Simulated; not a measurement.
**BaZn: strain energy, fitted**

BaZn, Pm-3m, a = 3.991 Å. The structure is a Materials Project entry; whether it is the stable form wasn't checked. The program: PBEsol, PAW, 420 eV, Γ-centred 10×10×10 mesh on 2 atoms, Gaussian smearing 0.10 eV; no spin polarisation. Series: equal strain along all axes, cell held, atoms fixed by symmetry; x is the strain in per cent. y is the free energy over the unstrained cell, V0 = 31.778 Å³/atom.

```tsv
x (%)	y (meV/atom)
-3.0	21.46
-2.0	?
-1.0	2.20
0.0	0.00
1.0	2.15
2.0	8.24
3.0	17.91
```

Q: Fit y = c2 x² + c3 x³ to the other rows, turn c2 into a modulus, and predict the missing energy.

A: Least squares on the rows shown. y = 2.1874 x² − 0.065602 x³. In eV per unit strain² c2 is 21.87; the stiffness is B for this strain (E = 9/2 B V0 ε², shape held): 2 × 21.87 × 160.2 / (9 × 31.778) = 25 GPa. The unstrained cell keeps some stress along the strain, worth a slope of 0.04 meV/atom per %, which the form leaves out. At x = -2.0 the fit asked for gives 9.27 meV/atom. The run gave 9.19 meV/atom, so the fit is 0.08 meV/atom too high, a small miss on the scale of the series.

Cost: 7 of the runs behind this (PBEsol single point; inputs of 2 atoms) needed 3.4 to 4.7 s of wall time each (median 4.4 s), on one thread (processor not recorded). Launch command of the longest: `dft run input.yaml --threads 1 --pin off --max-ram 1331MiB --backend cpu --events-out ev --progress --plain --runs-dir out`. The program was a development build.
